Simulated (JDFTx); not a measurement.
**Ho in JDFTx: convergence with cutoff**

The system is Ho.

```
Ho
1.0
     0.00000    2.49425    2.49425
     2.49425    0.00000    2.49425
     2.49425    2.49425    0.00000
Ho
1
Direct
  0.00000 0.00000 0.00000
```

This isn't the form of Ho at room conditions, which is hcp.

* Program: JDFTx 1.7.0 (patched build)
* Task: convergence study
* Functional: RPBE
* Potentials or basis: PseudoDojo-SR-PBE-0.4 3+ lanthanide files
* Cutoff: 272 eV
* Density cutoff: 1088 eV
* k mesh: 9 × 9 × 9
* Occupations: fermi-dirac, width 0.05 eV
* Spin: no spin polarisation

These are the settings of the first run; the series varies cutoff, with any setting tied to it.

Hardware: 1 thread of Intel(R) Xeon(R) Platinum 8488C (Sapphire Rapids), with other jobs on the host.

| cutoff | energy less the tightest run, at zero smearing (meV/atom) | SCF cycles | CPU time (s) | peak memory (GiB) |
| --- | --- | --- | --- | --- |
| 272.114 eV | 2165.00 | 11 | 2.8 | 0.04 |
| 326.537 eV | 1150.74 | 10 | 5.5 | 0.04 |
| 408.171 eV | 335.30 | 9 | 6 | 0.04 |
| 489.805 eV | 69.90 | 9 | 8.2 | 0.05 |
| 544.228 eV | 18.91 | 11 | 9.6 | 0.05 |
| 598.65 eV | 3.77 | 9 | 8 | 0.05 |
| 680.285 eV | 0.29 | 9 | 8.9 | 0.06 |
| 789.13 eV | 0.15 | 9 | 16 | 0.07 |
| 925.187 eV | 0.00 | 9 | 18 | 0.08 |

Against the tightest run, the energy stays within 1 meV/atom from 680.285 eV on. The tightest run that finished is the yardstick and may itself not be fully converged.

 The run has no spin-orbit coupling, so splittings on Ho are missing.
